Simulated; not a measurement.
## IrOsRu, space group P3m1: a phonon calculation by finite displacements, step by step

With the Python package of the program (0.2.0).

The cells in order, each with its output:

In [1]:
```python
from pathlib import Path

import dft
import numpy as np
from pymatgen.core import Lattice, Structure
from pymatgen.io.ase import AseAtomsAdaptor
```

In [2]:
```python
pmg_structure = Structure(
    Lattice([(2.727255, 0.0, 0.0), (-1.363628, 2.361872, 0.0), (0.0, 0.0, 6.673513)]),
    ["Ru", "Os", "Ir"],
    [
        (1 / 3, 2 / 3, 0.661107),
        (2 / 3, 1 / 3, 0.338124),
        (0.0, 0.0, 0.000769),
    ],
)
cell = dft.Crystal.from_ase(AseAtomsAdaptor.get_atoms(pmg_structure))

len(cell.resolved().sites)
```
Out [2]:
```text
3
```

In [3]:
```python
job = cell.calculation()
job = job.functional("r2scan")
job = job.occupations(dft.OccupationsMethod.METHFESSEL_PAXTON).basis(28 * dft.Ry, xc_grid=3)
job = job.scf(tolerance=1e-08, max_iterations=80).kpoints(12, 12, 4)
job = job.phonons("fd", supercell=1)
done = job.run(threads=1, runs_dir="phonon_runs")
folder = Path(done.output_folder) / "results"
ph = done.phonons
```
```text
DeckWarning: basis.ecutwfc = 380.959407443832 eV is below the records' recommended 500 eV, and the density's cutoff is lower with it unless basis.ecutrho_ratio is high enough to keep the records' density cutoff: compare with a run at a higher cutoff
DeckWarning: basis.xc_grid 3: finite-displacement phonons take 5 at the least, and a number is run as typed, so the frequencies can be off (among the worst seen, LiH under r²SCAN: 26 cm⁻¹ at 1, 16 at 2, 1.4 at 4, and LiF 3.0 at 3 and at 4 off a run at 8 points, itself not settled, on norm-conserving files as [...]
```

In [4]:
```python
print("modes at Gamma (1/cm):", np.round(ph.gamma_omega_inv_cm, 1) + 0.0)
print(f"{ph.n_members} displaced supercells, sum-rule residual {ph.asr_residual_pre_ev_ang2:.1e} eV/A^2")
optical = np.sort(ph.gamma_omega_inv_cm)
print("imaginary modes at Gamma:", int((optical < -10).sum()), "- highest mode", round(float(optical[-1]), 1), "1/cm")
```
```text
modes at Gamma (1/cm): [  0.    0.    0.   95.2  95.2 123.9 123.9 167.2 221.2]
6 displaced supercells, sum-rule residual 1.9e-03 eV/A^2
imaginary modes at Gamma: 0 - highest mode 221.2 1/cm
```

These settings explore the input space; cutoff and mesh may be short of convergence. The cutoff lies under the one recommended for these potentials. The cell isn't relaxed first, so the values belong to this volume. The mesh is modest for a metal, so energies can be off by several to tens of meV an atom and pressures by half a GPa or more; differences at equal mesh fare better. Spin-orbit coupling, which matters for elements this heavy, is left out. This cell is a computed structure, which may not be the phase found in nature. Warnings are shown shortened and without file and line. The structure is taken as given and the supercell is small; imaginary modes can come from an unrelaxed or unstable start. Phonons of metals also depend on mesh and smearing. Run time: 2.8 min on 1 thread of Arm Neoverse V1 (shared host), peak memory 0.61 GiB.
